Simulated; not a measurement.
**NbGa3: distorted cells**

The calculation used DFT PBE, scalar-relativistic, plane waves, PAW.

Plane waves to 420 eV, a k mesh through Γ of 16×16×16 on the computed 4-atom cell and Gaussian smearing (0.10 eV); no spin polarisation.

Reference cell:

```xyz
4
Lattice="-1.8965 1.8965 4.3525 1.8965 -1.8965 4.3525 1.8965 1.8965 -4.3525" Properties=species:S:1:pos:R:3 pbc="T T T"
Nb    0.0000    0.0000    0.0000
Ga    0.0000    0.0000    4.3525
Ga    0.0000    1.8965    2.1762
Ga    1.8965    0.0000    2.1762
```

Each variant moves atoms of this cell by the vectors given, if any (Å), and then applies a symmetric strain (tensor components, Cartesian axes). The reference cell isn't relaxed at this level. Energies are per atom at zero smearing, counted from the lowest variant. Pressure is positive in compression.

1. strain (xx yy zz yz xz xy, %) 3.44 3.44 4.94 0.00 0.00 0.00
2. strain (xx yy zz yz xz xy, %) -1.63 -1.63 4.37 0.00 0.00 0.00
3. strain (xx yy zz yz xz xy, %) -0.96 -0.96 -2.46 0.00 0.00 0.00

**Question.** Order the variants by energy, lowest first.

**Answer.** 2 (0.0 meV/atom), 3 (9.4 meV/atom), 1 (18.2 meV/atom).

**Question.** Order them by pressure, highest first.

**Answer.** 3 (10.29 GPa), 2 (3.16 GPa), 1 (-8.65 GPa).

Time and hardware: 3 timed runs behind this (PBE single point; inputs of 4 atoms) took 43 to 63 s of wall time each, on one thread (processor not recorded). Launch command: `dft run input.yaml --threads 1 --pin off --max-ram 1331MiB --backend cpu --events-out ev --progress --plain --runs-dir out`. The program was a development build.
